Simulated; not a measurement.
The cell comes from COD entry 1523681, which wasn't checked; take it as a given geometry.

Below is the log of a run of the program.

```
Ir: projections on atomic orbitals take those of the free atom 1s2 2s2 2p6 3s2 3p6 3d10 4s2 4p6 4d10 4f14 5s2 5p6 5d7 6s2, of charge +0.00 (hamiltonian.pseudopotentials.projection_atoms)
W: projections on atomic orbitals take those of the free atom 1s2 2s2 2p6 3s2 3p6 3d10 4s2 4p6 4d10 4f14 5s2 5p6 5d4 6s2, of charge +0.00 (hamiltonian.pseudopotentials.projection_atoms)
LAPW: plane waves up to 8.646 Å⁻¹, error target 1.0e-3 eV per atom; small_component_spin mean_spin; W in spheres of 1.373 Å, 44 of its electrons in bands, Dirac shells []; Ir in spheres of 1.365 Å, 41 of its electrons in bands, Dirac shells []
Engine: dft
Pseudopotentials: kind: all_electron
Pseudopotential: Ir, LAPW, valence charge 41, Koelling and Harmon's equation, gaussian nucleus
Pseudopotential: W, LAPW, valence charge 44, Koelling and Harmon's equation, gaussian nucleus
Functional definition: PBE
  parameter kappa = 0.804
  parameter beta = 0.06672455060314922
  exchange = pbe_x(kappa = kappa, mu = beta*pi^2/3)
  correlation = pbe_c(beta = beta)
Crystal: 4 atoms, lattice volume = 59.115 Å³
Basis set: ecut = 284.78120906209523 eV, 647 PW (Γ), exchange–correlation at level 2
Bands: 102, of which v1, the nominal top of the filled ones, is band 85 counted from 1 (84 counted from 0)
Symmetry: 8 space group operations
Space group: Pmma (ITA 51), of the structure as read, at distance tolerance 3.9e-5 Å
k-points: 175 of 832
Non-local potential: Ir, projectors of the file, none
Non-local potential: W, projectors of the file, none
Initial density: superposition of atomic densities (chi_scale 0.1, normalization cell, long waves kept (reshape's long-wave potential 0.00 eV rms))
Initial wavefunctions: plane waves of lowest kinetic energy (no species holds an atomic orbital)
Functional: x = pbe(κ = 0.804, μ = 0.2195149727645171), c = pbe(β = 0.06672455060314922)
iter 1 solved again at ethr=2.59e-4 eV; its pass at ethr=1.00e-1 eV (dr2=4.41e-1 eV) is discarded
SCF iter   1: F=—  HF=-1848458.162744 eV  |F-HF|=—  |Δ(HF+E_count)|=         —  Δρ=3.02e-2  dr2=4.41e-1  ethr=2.59e-4  ⟨swp⟩=3.0  Hψ=108501  notcnv=0
preconditioner: auto → Kerker (q_TF=auto, 3.253 Å⁻¹)  [metal: Δε(μ)=0.013 eV  Ē_g=26.797 eV  σ=0.050 eV  W_gap=0.06  n_scr=38 (ndim 8)  ℏωp=40.4 eV  f_vac=0.000  D(μ)=2.50/eV (n_scr^D=20)]
SCF iter   2: F=—  HF=-1848457.605059 eV  |F-HF|=—  |Δ(HF+E_count)|=   5.58e-1  Δρ=1.57e-2  dr2=1.68e-1  ethr=2.59e-4  ⟨swp⟩=2.0  Hψ=55417  notcnv=0  defer=1
SCF iter   3: F=—  HF=-1848457.562805 eV  |F-HF|=—  |Δ(HF+E_count)|=   4.23e-2  Δρ=9.42e-3  dr2=7.47e-2  ethr=9.90e-5  ⟨swp⟩=2.0  Hψ=52516  notcnv=0
SCF iter   4: F=—  HF=-1848457.550273 eV  |F-HF|=—  |Δ(HF+E_count)|=         —  Δρ=6.83e-3  dr2=4.26e-2  ethr=4.40e-5  ⟨swp⟩=2.0  Hψ=52218  notcnv=0
the basis was enlarged: its passes take 1.6 MiB over the memory plan, 1 of 1 planned eigensolver slots
SCF iter   5: F=—  HF=-1848457.547096 eV  |F-HF|=—  |Δ(HF+E_count)|=   3.18e-3  Δρ=3.26e-3  dr2=1.44e-2  ethr=2.50e-5  ⟨swp⟩=2.0  Hψ=49632  notcnv=0
SCF iter   6: F=—  HF=-1848457.544287 eV  |F-HF|=—  |Δ(HF+E_count)|=   2.81e-3  Δρ=1.69e-3  dr2=2.75e-3  ethr=8.47e-6  ⟨swp⟩=2.0  Hψ=52462  notcnv=0
SCF iter   7: F=—  HF=-1848457.543980 eV  |F-HF|=—  |Δ(HF+E_count)|=   3.07e-4  Δρ=6.17e-4  dr2=2.75e-4  ethr=1.62e-6  ⟨swp⟩=2.0  Hψ=52510  notcnv=0
SCF iter   8: F=—  HF=-1848457.543930 eV  |F-HF|=—  |Δ(HF+E_count)|=   4.99e-5  Δρ=3.72e-4  dr2=1.16e-4  ethr=1.62e-7  ⟨swp⟩=2.0  Hψ=52510  notcnv=0
SCF iter   9: F=—  HF=-1848457.543926 eV  |F-HF|=—  |Δ(HF+E_count)|=   4.05e-6  Δρ=1.01e-4  dr2=1.61e-5  ethr=6.82e-8  ⟨swp⟩=2.0  Hψ=52510  notcnv=0
SCF iter  10: F=—  HF=-1848457.543924 eV  |F-HF|=—  |Δ(HF+E_count)|=   2.34e-6  Δρ=4.64e-5  dr2=3.02e-6  ethr=9.44e-9  ⟨swp⟩=2.0  Hψ=52510  notcnv=0
SCF iter  11: F=—  HF=-1848457.543923 eV  |F-HF|=—  |Δ(HF+E_count)|=   7.53e-7  Δρ=2.33e-5  dr2=4.66e-7  ethr=1.78e-9  ⟨swp⟩=2.0  Hψ=52510  notcnv=0
iter 12 solved again at ethr=2.53e-11 eV; its pass at ethr=2.74e-10 eV (dr2=4.31e-8 eV) is discarded
SCF iter  12: F=-1848457.543923 eV  HF=-1848457.543923 eV  |F-HF|=9.08e-8  |Δ(HF+E_count)|=   4.82e-8  Δρ=5.75e-6  dr2=4.31e-8  ethr=2.53e-11  ⟨swp⟩=2.0  Hψ=89010  notcnv=0
SCF 1 converged in 12 iterations: F = -1848457.543923 eV  dr2 = 4.31e-8
NSCF: frozen V_eff on 65 k-points
SCF converged after 12 iterations
Free energy (F): -1848457.543923 eV
Harris-Foulkes:  -1848457.543923 eV  (|F-HF|=9.08e-8)
Internal energy: -1848457.524300 eV  (E = F + TS)
E sigma→0 (E₀):  -1848457.534111 eV
Entropy (-TS):   -0.019624 eV (-4.906 meV/atom)
Fermi energy:    30.573612 eV
--- Per-component energies (eV) ---
  E_band       = -14355.725608
  E_kinetic    = 2081430.311004
  E_xc         = -36619.167065
  E_electrostatic = -3893268.668239  (all electrons and nuclei)
  E_smearing   = -0.019624  (= −TS)
  E_closure    = 0.000000  (closes the sum)
  E_atoms      = -1848415.063666  (free atoms, spherical and without spin; not in F)
  Σ components = -1848457.543923   (vs F -1848457.543923, Δ=0.00e0)
  Basis errors (estimates in eV, not in F): energy 2.1e-4 per atom: plane waves 1.8e-4 (9.1e-5 summed), levels above the bands 1.5e-118, relativity 6.7e-8, radial functions 3.6e-5, core shells 3.3e-7; eigenvalues (radial functions only) 2.8e-6; not estimated: angular momenta, meshes, grids; target (lapw.basis_error) 1.0e-3; muffin-tin radii W 1.373 Å, Ir 1.365 Å
--- Forces (eV/Å), atoms counted from 1 ---
  atom   1  Ir     0.00000000     0.00000000     0.78346745
  atom   2  Ir     0.00000000     0.00000000    -0.78346745
  atom   3  W      0.00000000     0.00000000     0.38827745
  atom   4  W      0.00000000     0.00000000    -0.38827745
  max |Σ_I F_I| component: 0.00e0 eV/Å
--- Stress (GPa, compression-positive) ---
        8.180473       0.000000       0.000000
        0.000000       7.430742       0.000000
        0.000000       0.000000       9.611250
  P = ⅓ Tr σ = 8.4075 GPa (84.075 kbar)
--- Band table (eV; the first three rows and the last of 175) ---
  k-point 0: bands = ["-387.1962", "-387.1962", "-387.1955", "-387.1955", "-387.1731", "-387.1731", "-254.4180", "-254.4180", "-254.3922", "-254.3922", "-254.3822", "-254.3822", "-254.3761", "-254.3761", "-254.3652", "-254.3652", "-202.2640", "-202.2640", "-202.2563", "-202.2563", "-202.2495", "-202.2495", "-202.2315", "-202.2315", "-202.2277", "-202.2277", "-61.7057", "-61.6865", "-43.2017", "-43.1433", "-26.0812", "-26.0802", "-26.0762", "-26.0736", "-26.0657", "-26.0649", "-26.0615", "-26.0610", "-26.0596", "-26.0585", "-26.0409", "-26.0395", "-26.0342", "-26.0339", "-18.7113", "-18.6378", "-18.5301", "-18.4711", "-18.4281", "-18.3938", "-7.7001", "-7.6029", "-7.3563", "-7.1585", "-7.0647", "-6.9883", "2.5580", "2.5590", "2.5645", "2.5685", "2.5742", "2.5803", "2.5867", "2.5867", "2.5893", "2.5917", "2.6051", "2.6061", "2.6131", "2.6142", "20.5386", "23.6320", "24.2030", "24.3953", "24.9230", "27.7802", "27.8380", "28.1555", "28.1586", "28.4210", "28.8550", "29.1093", "29.2741", "29.5131", "29.7082", "30.2828", "31.0007", "33.5023", "33.6919", "34.1665", "34.7958", "34.9713", "36.1655", "36.8841", "39.4346", "40.7589", "42.5286", "42.5617", "42.9796", "43.9295", "44.0849", "46.1962"]
  k-point 1: bands = ["-387.1962", "-387.1962", "-387.1955", "-387.1955", "-387.1731", "-387.1731", "-254.4180", "-254.4180", "-254.3922", "-254.3922", "-254.3822", "-254.3822", "-254.3761", "-254.3761", "-254.3652", "-254.3652", "-202.2640", "-202.2640", "-202.2563", "-202.2563", "-202.2495", "-202.2495", "-202.2315", "-202.2315", "-202.2277", "-202.2277", "-61.7057", "-61.6865", "-43.2018", "-43.1433", "-26.0812", "-26.0802", "-26.0762", "-26.0736", "-26.0657", "-26.0649", "-26.0615", "-26.0610", "-26.0596", "-26.0585", "-26.0409", "-26.0395", "-26.0342", "-26.0339", "-18.7108", "-18.6363", "-18.5294", "-18.4716", "-18.4279", "-18.3940", "-7.7002", "-7.6049", "-7.3620", "-7.1586", "-7.0653", "-6.9883", "2.5580", "2.5589", "2.5644", "2.5685", "2.5743", "2.5803", "2.5866", "2.5867", "2.5891", "2.5917", "2.6051", "2.6062", "2.6131", "2.6142", "20.6955", "23.7631", "24.2156", "24.3953", "25.0314", "27.4803", "27.8810", "28.2670", "28.2878", "28.3976", "28.9318", "28.9476", "29.1839", "29.4434", "29.6555", "30.1467", "30.5588", "33.7030", "33.9230", "34.1675", "34.4816", "34.7298", "34.9905", "38.4413", "39.1717", "40.6170", "42.2582", "42.9978", "44.0675", "44.1256", "44.4221", "46.3959"]
  k-point 2: bands = ["-387.1962", "-387.1962", "-387.1955", "-387.1955", "-387.1731", "-387.1731", "-254.4180", "-254.4180", "-254.3922", "-254.3922", "-254.3822", "-254.3822", "-254.3761", "-254.3761", "-254.3652", "-254.3652", "-202.2640", "-202.2640", "-202.2563", "-202.2563", "-202.2495", "-202.2495", "-202.2315", "-202.2315", "-202.2277", "-202.2277", "-61.7057", "-61.6866", "-43.2018", "-43.1434", "-26.0812", "-26.0802", "-26.0762", "-26.0736", "-26.0657", "-26.0649", "-26.0614", "-26.0610", "-26.0596", "-26.0585", "-26.0409", "-26.0395", "-26.0342", "-26.0339", "-18.7095", "-18.6326", "-18.5277", "-18.4729", "-18.4274", "-18.3942", "-7.7004", "-7.6096", "-7.3760", "-7.1589", "-7.0667", "-6.9881", "2.5580", "2.5588", "2.5641", "2.5684", "2.5743", "2.5804", "2.5864", "2.5866", "2.5888", "2.5916", "2.6051", "2.6064", "2.6129", "2.6142", "21.1479", "23.9388", "24.2269", "24.5222", "25.3468", "26.9780", "28.0020", "28.2047", "28.2377", "28.5682", "28.6466", "29.0037", "29.1946", "29.2595", "29.4925", "29.6511", "30.1608", "33.2386", "33.3083", "33.7280", "33.7827", "35.0368", "35.4545", "38.6287", "40.5210", "40.6467", "41.4392", "44.1773", "44.4799", "45.3291", "46.4565", "46.9198"]
  k-point 174: bands = ["-387.1962", "-387.1962", "-387.1955", "-387.1955", "-387.1731", "-387.1731", "-254.4180", "-254.4180", "-254.3922", "-254.3922", "-254.3822", "-254.3822", "-254.3761", "-254.3761", "-254.3652", "-254.3652", "-202.2640", "-202.2640", "-202.2563", "-202.2563", "-202.2495", "-202.2495", "-202.2315", "-202.2315", "-202.2277", "-202.2277", "-61.6788", "-61.6788", "-43.1191", "-43.1191", "-26.0859", "-26.0859", "-26.0733", "-26.0733", "-26.0642", "-26.0642", "-26.0602", "-26.0602", "-26.0581", "-26.0581", "-26.0407", "-26.0407", "-26.0346", "-26.0346", "-18.7636", "-18.7636", "-18.6501", "-18.6501", "-18.4478", "-18.4478", "-7.8271", "-7.8271", "-7.5943", "-7.5943", "-7.1496", "-7.1496", "2.5546", "2.5546", "2.5744", "2.5744", "2.5751", "2.5751", "2.5865", "2.5865", "2.5913", "2.5913", "2.6018", "2.6018", "2.6112", "2.6112", "24.0004", "24.0004", "24.0306", "24.0306", "25.9993", "25.9993", "26.0067", "26.0067", "29.4338", "29.4338", "30.6256", "30.6256", "30.9790", "30.9790", "31.3800", "31.3800", "32.8002", "32.8002", "34.5057", "34.5057", "34.7142", "34.7142", "35.8026", "35.8026", "39.8214", "39.8214", "41.2406", "41.2406", "45.9930", "45.9930", "46.4870", "46.4870"]
--- Löwdin populations: 4 sites ---
  site symbol       q [e]
     0     Ir     76.7542
     1     Ir     76.7542
     2      W     73.9376
     3      W     73.9376
  spilling = 0.002041 (of n_electrons = 302.000000)
```

The cell and starting positions:

```
CELL_PARAMETERS angstrom
4.45200 0.00000 0.00000
0.00000 2.76000 0.00000
0.00000 0.00000 4.81100
ATOMIC_POSITIONS crystal
Ir 0.25000 0.50000 0.66700
Ir 0.75000 0.50000 0.33300
W 0.25000 0.00000 0.16700
W 0.75000 0.00000 0.83300
```

Parts of the input that the log doesn't repeat:

```yaml
  band_path:
    path:
      - [0.0, 0.0, 0.0]
      - [0.5, 0.0, 0.0]
      - [0.5, 0.5, 0.0]
      - [0.0, 0.5, 0.0]
      - [0.0, 0.0, 0.0]
      - [0.0, 0.0, 0.5]
      - [0.5, 0.0, 0.5]
      - [0.5, 0.5, 0.5]
      - [0.0, 0.5, 0.5]
    npoints: 8
output:
  forces: true
  stress: true
  eigenvalues: true
  populations: true
  dos: { projected: true, de: 0.2, e_range: [-14, 8] }
```

(1) Write the input that produced this log.

## Answers

(1) 
```yaml
crystal:
  lattice:
    - [4.452, 0.0, 0.0]
    - [0.0, 2.76, 0.0]
    - [0.0, 0.0, 4.811]
  atoms:
    - { symbol: Ir, position: [0.25, 0.5, 0.667] }
    - { symbol: Ir, position: [0.75, 0.5, 0.333] }
    - { symbol: W, position: [0.25, 0.0, 0.167] }
    - { symbol: W, position: [0.75, 0.0, 0.833] }
kpoints:
  mp_grid: { grid: [8, 13, 8] }
  band_path:
    path:
      - [0.0, 0.0, 0.0]
      - [0.5, 0.0, 0.0]
      - [0.5, 0.5, 0.0]
      - [0.0, 0.5, 0.0]
      - [0.0, 0.0, 0.0]
      - [0.0, 0.0, 0.5]
      - [0.5, 0.0, 0.5]
      - [0.5, 0.5, 0.5]
      - [0.0, 0.5, 0.5]
    npoints: 8
scf:
  occupations: { method: fermi_dirac, width: 0.05 }
hamiltonian:
  xc: pbe
  pseudopotentials: { kind: all_electron, lapw: { basis_error: 0.001 } }
output:
  forces: true
  stress: true
  eigenvalues: true
  populations: true
  dos: { projected: true, de: 0.2, e_range: [-14, 8] }
```
This is the input that was run; digits and keys that the log doesn't show could differ in an equivalent one.

Cost: the run behind this (4 atoms in its input) took 16 min of wall time on one thread (processor not recorded). The program was a development build.
